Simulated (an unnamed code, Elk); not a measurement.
Where the states of Sr lie

```cif
data_structure
_symmetry_space_group_name_H-M 'Im-3m'
_symmetry_Int_Tables_number 229
_cell_length_a 4.8500
_cell_length_b 4.8500
_cell_length_c 4.8500
_cell_angle_alpha 90.000
_cell_angle_beta 90.000
_cell_angle_gamma 90.000
_cell_volume 114.08
loop_
_atom_site_label
_atom_site_type_symbol
_atom_site_symmetry_multiplicity
_atom_site_Wyckoff_symbol
_atom_site_fract_x
_atom_site_fract_y
_atom_site_fract_z
_atom_site_occupancy
Sr1 Sr 2 a 0.00000 0.00000 0.00000 1
```

The runs use the primitive cell with vectors (-2.425, 2.425, 2.425), (2.425, -2.425, 2.425), (2.425, 2.425, -2.425) Å, to which the k mesh refers.

The structure is an experimental refinement, used without relaxation. It was measured hot, at 887 K.

All numbers below come from DFT, PBE, all-electron APW+lo, Dirac cores, scalar-relativistic bands in Elk 11.2.3 with local patches.

Sampling and basis: a Γ-centred 8×8×8 k mesh, Fermi–Dirac smearing of 0.0544 eV, R·Kmax = 8 on the mean sphere radius, lmax = 10, no spin polarisation; local orbitals for empty d or f shells were added to the species files; the unnamed code's LAPW agrees with Elk's plain run of this crystal in finding no gap (where the two part, Elk's levels and gaps are left out).

States per eV and cell, averaged over 0.6 eV, from -3.8 to 5.3 eV, with energies (bin centres) from the Fermi level; empty bins are left out. The partial columns, the largest 4 alone, are parts inside the muffin-tin spheres by angular momentum, or the part between the spheres (interstitial), summed over atoms of an element.

```csv
E (eV),total,interstitial,Sr d,Sr s,Sr p
-3.6,0.03,0.03,0.00,0.00,0.00
-3.0,0.19,0.17,0.00,0.02,0.00
-2.4,0.34,0.30,0.00,0.03,0.01
-1.9,0.49,0.43,0.01,0.04,0.01
-1.3,0.79,0.68,0.04,0.05,0.02
-0.7,1.04,0.86,0.09,0.05,0.03
-0.1,1.02,0.82,0.14,0.02,0.03
0.5,2.07,1.63,0.36,0.00,0.08
1.0,1.98,1.39,0.56,0.01,0.03
1.6,1.83,1.18,0.61,0.01,0.02
2.2,0.86,0.54,0.29,0.01,0.01
2.8,1.52,0.90,0.59,0.01,0.02
3.3,2.79,1.51,1.20,0.05,0.03
3.9,3.39,1.57,1.75,0.04,0.03
4.5,1.68,0.79,0.82,0.04,0.03
5.1,0.94,0.39,0.51,0.02,0.02
```

Question: Which of the resolved shells contributes most within 0.3 eV of the Fermi level?

Answer: Sr d, with 15 % of all states there; Sr p follows with 4 %.

Wall-clock: unnamed code, 6.8 s on one thread of AMD EPYC 7R43 (Zen 3). The hosts were shared, and the unnamed code was a development build.
